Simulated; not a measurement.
Input for the program (plane-wave DFT, PAW):

```yaml
crystal:
  lattice:
    - [0.0, 3.9806488122, 3.9806488122]
    - [3.9806488122, 0.0, 3.9806488122]
    - [3.9806488122, 3.9806488122, 0.0]
  atoms:
    - { symbol: Sr, position: [0.0, 0.0, 0.0] }
    - { symbol: Sr, position: [0.25, 0.25, 0.25] }
    - { symbol: Al, position: [0.625, 0.625, 0.625] }
    - { symbol: Al, position: [0.125, 0.625, 0.625] }
    - { symbol: Al, position: [0.625, 0.125, 0.625] }
    - { symbol: Al, position: [0.625, 0.625, 0.125] }
basis:
  ecutwfc: 420
kpoints:
  mp_grid: { grid: [8, 8, 8] }
hamiltonian:
  xc: pbesol
scf:
  occupations: { method: gaussian, width: 0.1 }
output:
  forces: true
  stress: true
  eigenvalues: true
```

Launched with
```bash
dft run input.yaml --threads 1 --pin off --max-ram 1331MiB --backend cpu --events-out ev --progress --plain --runs-dir out
```

Method: DFT PBEsol, scalar-relativistic, plane waves, PAW.

Abridged output (final results; tables in files aren't shown):

```
SCF 1 converged in 6 iterations: F = -9084.105868 eV  dr2 = 2.27e-9
SCF converged after 6 iterations
Free energy (F): -9084.105868 eV
Harris-Foulkes:  -9084.105868 eV  (|F-HF|=1.24e-9)
Internal energy: -9084.092664 eV  (E = F + TS)
E sigma→0 (E₀):  -9084.099266 eV
Entropy (-TS):   -0.013204 eV (-2.201 meV/atom)
Fermi energy:    8.553946 eV
--- Per-component energies (eV) ---
  E_band       = -120.531663
  E_kinetic    = 588.100635
  E_local      = -1318.812717  (includes V_loc(G=0)·N_el)
  E_nonlocal   = 449.661213
  E_hartree    = 350.552178
  E_xc         = -503.038326
  E_vxc        = -442.572894  (∫ρ·V_xc dr)
  E_paw        = -7108.449053  (= ΣΔE_a)
  E_vpaw       = -98.011261  (= ΣTr[D̂ρ^β])
  E_aug_tail   = -0.000012  (compensation charges beyond the density's cutoff)
  E_ewald      = -1542.451834
  E_core_change = 0.345251  (= ΣΔE_core)
  E_smearing   = -0.013204  (= −TS)
--- Forces (eV/Å), atoms counted from 1 ---
  atom   1  Sr     0.00000000     0.00000000     0.00000000
  atom   2  Sr     0.00000000     0.00000000     0.00000000
  atom   3  Al     0.00000000     0.00000000     0.00000000
  atom   4  Al     0.00000000     0.00000000     0.00000000
  atom   5  Al     0.00000000     0.00000000     0.00000000
  atom   6  Al     0.00000000     0.00000000     0.00000000
--- Stress (GPa, compression-positive) ---
        5.368394       0.000000       0.000000
        0.000000       5.368394       0.000000
        0.000000       0.000000       5.368394
  P = ⅓ Tr σ = 5.3684 GPa (53.684 kbar)
--- Band table (eV; the first three rows and the last of 29) ---
  k-point 0: bands = ["-26.2779", "-26.1301", "-8.5994", "-8.5994", "-8.5994", "-8.2196", "-8.2196", "-8.2196", "-0.1835", "5.0680", "6.0970", "6.0970", "6.0970", "6.6994", "6.6994", "6.6994", "7.0641", "7.0641", "9.9753", "12.2477", "12.2477", "12.2477"]
  k-point 1: bands = ["-26.2737", "-26.1343", "-8.6098", "-8.6098", "-8.6068", "-8.2195", "-8.2092", "-8.2092", "-0.0605", "4.4816", "5.7933", "5.7933", "6.0541", "6.8279", "6.8279", "7.2378", "7.4533", "7.4533", "10.4016", "11.7817", "12.2223", "12.2223"]
  k-point 2: bands = ["-26.2624", "-26.1457", "-8.6330", "-8.6330", "-8.6279", "-8.2154", "-8.1860", "-8.1860", "0.2846", "3.5672", "5.4131", "5.4131", "5.7891", "7.0284", "7.0284", "8.2105", "8.2105", "8.4247", "10.7649", "11.3682", "12.2103", "12.2103"]
  k-point 28: bands = ["-26.2041", "-26.2041", "-8.7378", "-8.7378", "-8.4230", "-8.4230", "-8.0973", "-8.0973", "1.7969", "1.7969", "4.4660", "4.4660", "7.3823", "7.3823", "7.7109", "7.7109", "9.6973", "9.6973", "10.9803", "10.9803", "11.8275", "11.8275"]
```

The calculation finished and met its thresholds.

Run time: the PBEsol single point behind this (6 atoms in its input) took 6.2 s of wall time on one thread (processor not recorded). The program was a development build.
